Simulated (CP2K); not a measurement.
Runs of CP2K 2026.2 on Cu2O (Cuprite). The structure is cubic, space group Pn-3m (No. 224). The conventional cell has a = 4.260 Å, b = 4.260 Å, c = 4.260 Å, α = 90.00°, β = 90.00°, γ = 90.00°. Cu (site symmetry -3m) has 2 O at 1.84 Å as nearest neighbours. Around O (site symmetry -43m) lie 4 Cu at 1.84 Å. 

```tsv
task	level	potentials or basis	cell	smearing	NGRIDS	EXTRAPOLATION	optimiser	most steps	KEEP_SPACE_GROUP	gap on the mesh (eV)	pressure (GPa)	relaxed volume (Å³/atom)
relaxation of cell and atoms	PBE+D4	POTENTIAL_UZH Cu GTH-PBE-q11, O GTH-PBE-q6; TZVP-MOLOPT-PBE-GTH basis	relaxed	fermi-dirac 0.05 eV	5	USE_PREV_P	BFGS	40	yes	0.45	0.0	13.02
relaxation of cell and atoms	PBEsol+D3(BJ)	POTENTIAL_UZH Cu GTH-PBE-q11, O GTH-PBE-q6; TZVP-MOLOPT-PBE-GTH basis	relaxed	fermi-dirac 0.05 eV	4	USE_PREV_P	BFGS	40	yes	0.48	0.0	(b)
relaxation of cell and atoms	BLYP+D4	GTH_POTENTIALS Cu GTH-BLYP-q11, O GTH-BLYP-q6; TZVP-MOLOPT-PBE-GTH basis	relaxed	fermi-dirac 0.05 eV	5	USE_PREV_P	BFGS	40	yes	0.60	0.0	(a)
single point	PBE	POTENTIAL_UZH Cu GTH-PBE-q11, O GTH-PBE-q6; TZVP-MOLOPT-PBE-GTH basis	as given	gaussian 0.015 eV	4	-	-	-	-	0.47	5.1	-
```

Alike in all rows: no spin polarisation; k mesh 6 × 6 × 6.

Task: Estimate the missing entries.

Result: (a) 13.13; (b) 12.47.

Caveats: the basis of atomic orbitals isn't converged, which shifts pressures, moduli and gaps; the potentials were made for another functional, which shifts forces and pressure (some runs).

A k mesh can miss the band edges.

Wall times with 6 atoms in the input: PBE single point, 3.1 min; BLYP+D4 cell relaxation, 9.8 min; PBE+D4 cell relaxation, 14 min; PBEsol+D3(BJ) cell relaxation, 17 min. They ran on one thread of Arm Neoverse V1 or Arm Neoverse V2. Launch command of the longest: `OMP_NUM_THREADS=1 cp2k.psmp -i cu2o_vcrelax.inp -o cu2o_vcrelax.out`. The times give a sense of scale, and aren't a controlled comparison. The hosts were shared with other jobs, which can slow a run.
